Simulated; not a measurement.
## CaCu2Si2: levels along high-symmetry lines

```
Ca Si Cu
1.0
    -2.02000    2.02000    5.00000
     2.02000   -2.02000    5.00000
     2.02000    2.02000   -5.00000
Ca Si Cu
1 2 2
Direct
  0.00000 0.00000 0.00000
  0.38400 0.38400 0.00000
  0.61600 0.61600 0.00000
  0.75000 0.25000 0.50000
  0.25000 0.75000 0.50000
```

Atom numbers follow the list: Ca1, Si2, Si3, Cu4, Cu5.

The cell is COD entry 7222657, as deposited and not checked against the literature; nothing was relaxed.

The calculation used an electronic-structure code, DFT, PBE, all-electron LAPW, scalar-relativistic.

Settings: a Γ-centred 9×9×12 k mesh, Fermi–Dirac smearing of 0.05 eV, basis error target 0.5 meV/atom, no spin polarisation; this mesh doesn't keep the crystal's whole symmetry, which leaves small spurious terms.

Points in fractions of the reciprocal vectors of this cell: Γ (0, 0, 0), X (0, 0, 0.5), P (0.25, 0.25, 0.25), N (0, 0.5, 0), M (0.5, 0.5, -0.5), S (0.291, 0.709, -0.291), S0 (-0.291, 0.291, 0.291). The path joins them by straight lines in the order Γ–X–P–N–Γ–M–S–S0–Γ; legs that retrace an earlier one aren't tabulated. Energies are in eV from the Fermi level.

(1) List the levels at X between -5 and 4 eV.

(2) List the levels at S between -5 and 4 eV.

(3) List the levels at M between -5 and 4 eV.

(4) What is the band gap?

Answers

(1) -3.60, -3.48, -3.46, -3.30, -3.29, -3.15, -3.07, -2.92, -2.91, -2.37, -1.94, -1.73, -1.00, 2.57, 3.11, 3.61.

(2) -4.01, -3.92, -3.73, -3.70, -3.41, -3.38, -3.19, -3.09 (×2), -3.08, -0.90, -0.64, -0.58, 2.36, 2.40, 3.31, 3.38, 3.85, 3.88.

(3) -4.66, -3.93 (×2), -3.83, -3.58, -3.22 (×2), -3.18, -2.72, -2.33, -1.42 (×2), -0.02, 0.58, 2.59, 2.81 (×2), 3.29, 3.89.

(4) none: bands cross the Fermi level, a metal.

Cost: the run behind this (5 atoms in its input) took 4.3 min (wall time) on 2 threads (processor not recorded). The program was a development build.
